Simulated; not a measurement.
# Pt: the effect of functional

Pt:

```
Pt
1.0
     2.77895    0.00000    0.00000
    -1.38947    2.40664    0.00000
     0.00000    0.00000    4.82387
Pt
2
Direct
  0.33333 0.66667 0.25000
  0.66667 0.33333 0.75000
```

This isn't the form of Pt at room conditions, which is fcc.

The cell isn't the ideal one: volume scaled by 1.02.

Alike in all runs:

```yaml
Program: an electronic-structure code
Task: single point
Potentials_or_basis: all-electron LAPW, scalar-relativistic
Cutoff: 269 eV (chosen from the basis error)
Basis_error_allowed: 0.001 eV/atom
k_mesh: 11 × 11 × 6
Occupations: fermi-dirac, width 0.05 eV
Spin: no spin polarisation
```

One run gave: pressure -19.6 GPa. Which functional did it use?
A. PBEsol
B. LDA
C. r2SCAN

B.

| functional | pressure (GPa) |
| --- | --- |
| LDA | -19.6 |
| PBEsol | -14.8 |
| r2SCAN | -10.5 |

Runs at the PBE level aren't shown here.

Wall time of the runs with 2 atoms in the input: LDA single point, 39 s; PBEsol single point, 41 s; r2SCAN single point, 53 s. They ran on one thread of Intel Xeon at 2.7 GHz. This isn't a like-for-like benchmark. The hosts were shared, so the times are rough. The program was a development build.
